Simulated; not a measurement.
**Where the states of ZrPt lie**

Space group Pm-3m (No. 221). a = 3.310 Å, b = 3.310 Å, c = 3.310 Å, α = 90.00°, β = 90.00°, γ = 90.00°
```json
{"atom": "Zr", "site": "1b", "symmetry": "m-3m", "x": "0.5000", "y": "0.5000", "z": "0.5000"}
{"atom": "Pt", "site": "1a", "symmetry": "m-3m", "x": "0.0000", "y": "0.0000", "z": "0.0000"}
```

The runs use the primitive cell with vectors (3.310, 0.000, 0.000), (0.000, 3.310, 0.000), (0.000, 0.000, 3.310) Å, to which the k mesh refers.

The geometry is COD entry 1523369, unchecked; take it as a test cell.

Spin–orbit coupling is left out, though it moves levels of the heavy atoms by tenths of an eV or more.

All numbers below come from DFT, PBE, all-electron LAPW, scalar-relativistic.

Numerical set-up: a Γ-centred 11×11×11 k mesh, Fermi–Dirac smearing of 0.08 eV, basis error target 0.25 meV/atom, no spin polarisation.

States per eV and cell, averaged over 0.4 eV, from -5.8 to 3.6 eV, with energies (bin centres) from the Fermi level; empty bins are left out. The partial columns, the largest 3 alone, are projections on Löwdin-orthogonalised atomic shells (those that the program's projection atoms carry: the occupied ones and, for some elements, an empty d or f shell; other empty shells have no column), summed over atoms of an element. Weights on diffuse s and p shells depend on that basis and aren't pure angular character.

| E (eV) | total | Pt 5d | Zr 4d | Pt 6s |
| --- | --- | --- | --- | --- |
| -5.7 | 1.68 | 0.60 | 0.41 | 0.47 |
| -5.3 | 2.26 | 1.31 | 0.52 | 0.27 |
| -4.9 | 3.65 | 2.60 | 0.73 | 0.09 |
| -4.5 | 2.91 | 2.23 | 0.52 | 0.04 |
| -4.1 | 5.03 | 4.07 | 0.80 | 0.05 |
| -3.7 | 4.12 | 3.43 | 0.47 | 0.13 |
| -3.3 | 3.69 | 3.03 | 0.40 | 0.13 |
| -2.9 | 2.08 | 1.59 | 0.26 | 0.09 |
| -2.5 | 1.20 | 0.63 | 0.33 | 0.08 |
| -2.1 | 1.06 | 0.56 | 0.27 | 0.08 |
| -1.7 | 0.52 | 0.29 | 0.11 | 0.07 |
| -1.3 | 0.46 | 0.24 | 0.15 | 0.04 |
| -0.9 | 1.46 | 0.56 | 0.62 | 0.10 |
| -0.5 | 1.51 | 0.40 | 0.81 | 0.05 |
| -0.1 | 2.01 | 0.46 | 1.19 | 0.05 |
| 0.3 | 2.32 | 0.46 | 1.61 | 0.03 |
| 0.7 | 2.68 | 0.44 | 1.91 | 0.06 |
| 1.1 | 2.59 | 0.31 | 1.96 | 0.11 |
| 1.5 | 1.62 | 0.15 | 1.35 | 0.02 |
| 1.9 | 1.34 | 0.12 | 1.11 | 0.02 |
| 2.3 | 0.93 | 0.09 | 0.74 | 0.02 |
| 2.7 | 0.96 | 0.10 | 0.72 | 0.04 |
| 3.1 | 2.04 | 0.20 | 1.65 | 0.07 |
| 3.5 | 2.52 | 0.30 | 2.04 | 0.05 |

**Question.** Which of the resolved shells contributes most within 0.3 eV of the Fermi level?

**Answer.** Zr 4d, with 62 % of all states there; Pt 5d follows with 22 %.

**Question.** Where is the centre of the filled Pt 5d states between -14 eV and the top of the filled states?

**Answer.** -3.77 eV from the Fermi level.

Run time: the run behind this (2 atoms in its input) took 67 s on one thread of Intel Xeon Platinum 8175M (Skylake/Cascade Lake), with a peak memory of 0.52 GiB. The command was `dft run input.yaml --threads 1 --pin off --max-ram 2048MiB --backend cpu --events-out ev --progress --plain --runs-dir out`. The host was shared with other jobs. The program was a development build.
